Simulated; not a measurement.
# ZnCu: a sweep of the k mesh

How much do the results for ZnCu depend on the k mesh?

Program: an electronic-structure code. Level of theory: DFT r²SCAN, with the methods named in each step. These are calculated values, not measurements.

**1. Starting point**

Symmetry: Pm-3m, No. 221, cubic system. Conventional cell: a = 2.921 Å, b = 2.921 Å, c = 2.921 Å, α = 90.00°, β = 90.00°, γ = 90.00°. Zn (site symmetry m-3m) is surrounded by 8 Cu at 2.53 Å. Cu (site symmetry m-3m) has 8 Zn at 2.53 Å as nearest neighbours.

As a file:

```xyz
2
Lattice="2.9206 0.0000 0.0000 0.0000 2.9206 0.0000 0.0000 0.0000 2.9206" Properties=species:S:1:pos:R:3 pbc="T T T"
Zn    1.4603    1.4603    1.4603
Cu    0.0000    0.0000    0.0000
```

Structure from a Materials Project entry, not relaxed further.

Atoms are numbered in the order of the input: Zn1, Cu2.

**2. With k mesh [4, 4, 4]**

Input file input.yaml:

```yaml
crystal:
  lattice:
    - [2.92055392, 0.0, 0.0]
    - [0.0, 2.92055392, 0.0]
    - [0.0, 0.0, 2.92055392]
  atoms:
    - { symbol: Zn, position: [0.5, 0.5, 0.5] }
    - { symbol: Cu, position: [0.0, 0.0, 0.0] }
kpoints:
  mp_grid: { grid: [4, 4, 4] }
scf:
  occupations: { method: fermi_dirac, width: 0.05 }
hamiltonian:
  xc: r2scan
  pseudopotentials: { kind: all_electron, lapw: { basis_error: 0.001 } }
output:
  forces: true
  stress: true
  eigenvalues: true
```

Run with:

```bash
> dft run input.yaml --threads 1 --pin off --max-ram 2048MiB --backend cpu --events-out ev --progress --plain --runs-dir out
```

**3. With k mesh [4, 4, 4], PAW files**

Edit input.yaml of step 2 so:

```diff
@@ -14,3 +14,3 @@
   xc: r2scan
-  pseudopotentials: { kind: all_electron, lapw: { basis_error: 0.001 } }
+  pseudopotentials: { kind: paw }
 output:
@@ -19 +19,2 @@
   eigenvalues: true
+  efg: { contact_densities: true }
```

**4. With k mesh [6, 6, 6]**

Edit input.yaml of step 3 so:

```diff
@@ -9,3 +9,3 @@
 kpoints:
-  mp_grid: { grid: [4, 4, 4] }
+  mp_grid: { grid: [6, 6, 6] }
 scf:
@@ -14,3 +14,3 @@
   xc: r2scan
-  pseudopotentials: { kind: paw }
+  pseudopotentials: { kind: all_electron, lapw: { basis_error: 0.001 } }
 output:
@@ -19,2 +19 @@
   eigenvalues: true
-  efg: { contact_densities: true }
```

**5. With k mesh [6, 6, 6], PAW files**

Edit input.yaml of step 4 so:

```diff
@@ -14,3 +14,3 @@
   xc: r2scan
-  pseudopotentials: { kind: all_electron, lapw: { basis_error: 0.001 } }
+  pseudopotentials: { kind: paw }
 output:
@@ -19 +19,2 @@
   eigenvalues: true
+  efg: { contact_densities: true }
```

**6. With k mesh [9, 9, 9]**

Edit input.yaml of step 5 so:

```diff
@@ -9,3 +9,3 @@
 kpoints:
-  mp_grid: { grid: [6, 6, 6] }
+  mp_grid: { grid: [9, 9, 9] }
 scf:
@@ -14,3 +14,3 @@
   xc: r2scan
-  pseudopotentials: { kind: paw }
+  pseudopotentials: { kind: all_electron, lapw: { basis_error: 0.001 } }
 output:
@@ -19,2 +19 @@
   eigenvalues: true
-  efg: { contact_densities: true }
```

**7. With k mesh [9, 9, 9], PAW files**

Edit input.yaml of step 6 so:

```diff
@@ -14,3 +14,3 @@
   xc: r2scan
-  pseudopotentials: { kind: all_electron, lapw: { basis_error: 0.001 } }
+  pseudopotentials: { kind: paw }
 output:
@@ -19 +19,2 @@
   eigenvalues: true
+  efg: { contact_densities: true }
```

**8. With k mesh [17, 17, 17]**

Edit input.yaml of step 7 so:

```diff
@@ -9,3 +9,3 @@
 kpoints:
-  mp_grid: { grid: [9, 9, 9] }
+  mp_grid: { grid: [17, 17, 17] }
 scf:
@@ -14,3 +14,3 @@
   xc: r2scan
-  pseudopotentials: { kind: paw }
+  pseudopotentials: { kind: all_electron, lapw: { basis_error: 0.001 } }
 output:
@@ -19,2 +19 @@
   eigenvalues: true
-  efg: { contact_densities: true }
```

**9. With k mesh [17, 17, 17], PAW files**

Edit input.yaml of step 8 so:

```diff
@@ -14,3 +14,3 @@
   xc: r2scan
-  pseudopotentials: { kind: all_electron, lapw: { basis_error: 0.001 } }
+  pseudopotentials: { kind: paw }
 output:
@@ -19 +19,6 @@
   eigenvalues: true
+  efg: { contact_densities: true }
+  write_density: true
+  write_potential: true
+  elf: true
+  volumetric_format: npy
```

(Steps that only read results are left out.)

Q: Predict the outcome of this session. Wanted: energy error of the loosest run; pressure, lowest to highest.

**Answer**, as computed:

```
                              quantity                       value
energy error of the loosest run (LAPW)              -32.7 meV/atom
                within 1 meV/atom from  no run before the tightest
    pressure, lowest to highest (LAPW)           -1.13 to 0.19 GPa
```

**Reading.** The loosest usable run is off by 32.7 meV/atom from the tightest; even the run before the tightest is more than 1 meV/atom away, so the sweep hasn't shown convergence. Without a gap the Fermi surface must be resolved, so the energy converges slowly and unevenly with the mesh. The pressure spans 1.32 GPa (LAPW). The tightest run took 60 s against 9.6 s for the loosest.

Hardware for the timed runs behind this: one thread of AMD EPYC 7R43 (Zen 3). The hosts were shared with other jobs. The program was a development build.
